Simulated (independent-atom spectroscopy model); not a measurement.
# RuBr₃: calculated X-ray and electron spectroscopy data

Density 5.271 g/cm³ (from a cell in the Crystallography Open Database); formula mass 341 g/mol; mass fractions Ru 29.7 %, Br 70.3 %.

**Electron mean free paths.** Computed with TPP-2M (inelastic) and free-atom Dirac partial waves (elastic, transport); the effective attenuation length for overlayers is L = λ(1 − 0.738 ω) with albedo ω = λ/(λ + λ_tr). The TPP-2M gap parameter is set to 0, which shortens the paths if the solid is an insulator. Both formulas are extrapolated above 2 keV.

TPP-2M valence count per formula unit: 29; free-electron plasmon energy 19.3 eV.

```
energy (eV)  inelastic λ (nm)  elastic (nm)  transport (nm)  albedo  attenuation length (nm)
        100             0.505         0.422            1.40   0.265                    0.406
        241             0.758         0.658            1.77   0.299                    0.590
       1000              2.02          1.32            6.42   0.239                     1.66
       1200              2.32          1.45            8.07   0.224                     1.94
       1290              2.46          1.51            8.84   0.218                     2.06
       3000              4.82          2.43            27.7   0.148                     4.29
       5000              7.34          3.31            58.5   0.111                     6.74
      10000              13.2          5.22             170   0.072                     12.5
```

**Electron-excited X-ray lines.** Calculated thin-foil intensities (RBEB ionisation, xraylib yields and rates) for an ideal detector. Only a fixed set of main lines is modelled (Kα, Kβ; from Sc Lℓ, Lη, Lα, Lβ1-4,6,15, Lγ1-3; from Gd Mα and Mβ, which are rough), and Siegbahn partners within 80 eV are merged at their weighted mean. Lines under 0.5 % are left out.

Conditions: 60 keV beam, spectrum up to 40 keV.

| energy (keV) | assignment | relative intensity |
| --- | --- | --- |
| 1.293 | Br Lℓ | 4.3 |
| 1.339 | Br Lη | 1.6 |
| 1.481 | Br Lα1,2 | 100.0 |
| 1.523 | Br Lβ6 | 0.50 |
| 1.526 | Br Lβ1 | 42.9 |
| 1.598 | Br Lβ3,4 | 5.8 |
| 2.253 | Ru Lℓ | 1.2 |
| 2.558 | Ru Lα1,2 | 32.7 |
| 2.683 | Ru Lβ1 | 11.8 |
| 2.755 | Ru Lβ3,4 | 2.7 |
| 2.836 | Ru Lβ2,15 | 1.8 |
| 2.965 | Ru Lγ1 | 0.66 |
| 11.908 | Br Kα1,2 | 46.6 |
| 13.290 | Br Kβ1,3 | 7.1 |
| 13.469 | Br Kβ2 | 0.54 |
| 19.150 | Ru Kα2 | 2.4 |
| 19.279 | Ru Kα1 | 4.5 |
| 21.649 | Ru Kβ1,3 | 1.2 |

**Photoelectron survey.** Simulated without chemical shifts from Dirac-Slater cross sections, dipole angular factors and TPP-2M paths; analyser transmission is flat. The TPP-2M gap parameter is set to 0, which shortens the paths if the solid is an insulator. Listed are full shells bound by more than 14 eV, with kinetic energy above 150 eV and area above 1 % of the strongest (a doublet is listed only if both partners pass the cuts on binding and kinetic energy, and then whole if its stronger partner passes 1 %); Auger lines and the 2s levels of N, O and F are left out, and shallow levels are bands in real solids.

Conditions: photon energy 1253.6 eV, 60° between source and analyser.

```
binding energy (eV)  assignment  relative intensity
               27.0       Br 4s                 6.0
               43.2    Ru 4p3/2                11.3
               46.3    Ru 4p1/2                 5.8
               69.0    Br 3d5/2                64.1
               70.0    Br 3d3/2                44.0
               75.0       Ru 4s                 5.4
              182.0    Br 3p3/2               100.0
              189.0    Br 3p1/2                51.2
              257.0       Br 3s                42.4
              280.0    Ru 3d5/2                75.9
              284.2    Ru 3d3/2                52.1
              461.5    Ru 3p3/2                52.0
              483.3    Ru 3p1/2                25.4
              586.1       Ru 3s                17.4
```

**X-ray fluorescence.** Simulated primary fluorescence of a thick homogeneous sample (Sherman equation, xraylib cascade cross sections); no secondary enhancement or detector response. Only a fixed set of main lines is modelled (Kα, Kβ; from Sc Lℓ, Lη, Lα, Lβ1-4,6,15, Lγ1-3; from Gd Mα and Mβ, which are rough), and Siegbahn partners within 80 eV are merged at their weighted mean. Lines under 1 keV or 0.3 % are left out.

Conditions: 30 keV photons, incidence 60°, take-off 40° from the surface.

```
energy (keV)  assignment  relative intensity  depth (μm)
      11.908    Br Kα1,2               100.0          22
      13.290    Br Kβ1,3                18.7          27
      13.469      Br Kβ2                 1.4          27
      19.150      Ru Kα2                27.9          19
      19.279      Ru Kα1                53.7          20
      21.649    Ru Kβ1,3                17.7          25
      22.074      Ru Kβ2                 3.0          25
```

The depth is the 1/e sampling depth of each line in this geometry.
